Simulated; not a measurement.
Write the native input for the program that does the following.

| Item | Value |
| --- | --- |
| Task | relaxation of cell and atoms |
| Functional | revPBE |
| Dispersion | D4 |
| Potentials or basis | all-electron LAPW, scalar-relativistic |
| Basis error allowed | 0.001 eV/atom |
| k mesh | 10 × 10 × 10 |
| Occupations | fermi-dirac, width 0.05 eV |
| Spin | no spin polarisation |

SiC (Moissanite 3C):

```
Si C
1.0
     0.00000    2.17900    2.17900
     2.17900    0.00000    2.17900
     2.17900    2.17900    0.00000
Si C
1 1
Direct
  0.00000 0.00000 0.00000
  0.75000 0.75000 0.75000
```

These files were run (other wordings do the same):

input.yaml

```yaml
crystal:
  lattice:
    - [0.0, 2.179, 2.179]
    - [2.179, 0.0, 2.179]
    - [2.179, 2.179, 0.0]
  atoms:
    - { symbol: Si, position: [0.0, 0.0, 0.0] }
    - { symbol: C, position: [0.75, 0.75, 0.75] }
kpoints:
  mp_grid: { grid: [10, 10, 10] }
scf:
  occupations: { method: fermi_dirac, width: 0.05 }
hamiltonian:
  xc: revpbe
  dispersion: d4
  pseudopotentials: { kind: all_electron, lapw: { basis_error: 0.001 } }
output:
  forces: true
  stress: true
relax:
  f_tol: 0.01
  max_steps: 60
  cell: {}
```

Potentials or basis: all-electron LAPW, scalar-relativistic.

The run is started by

```sh
$ dft run input.yaml --threads 1 --pin off --max-ram 3072MiB --backend cpu --events-out ev --progress --plain --runs-dir out
```

Results of the run:

```json
{"Relaxed volume": "10.19 Å³/atom", "Relaxed cell": "a = 3.066 Å, b = 3.066 Å, c = 3.066 Å, α = 60.00°, β = 60.00°, γ = 60.00°", "Space group after relaxing (to 0.05 Å)": "F-43m (No. 216)", "Energy gained by relaxing": "1.6 meV/atom", "Ionic steps": "4", "Pressure after relaxing": "0.0 GPa", "Band gap on the k mesh": "1.35 eV"}
```

Wall time 19 s on 1 thread of Arm Neoverse V1 (shared host), peak memory 0.26 GiB.
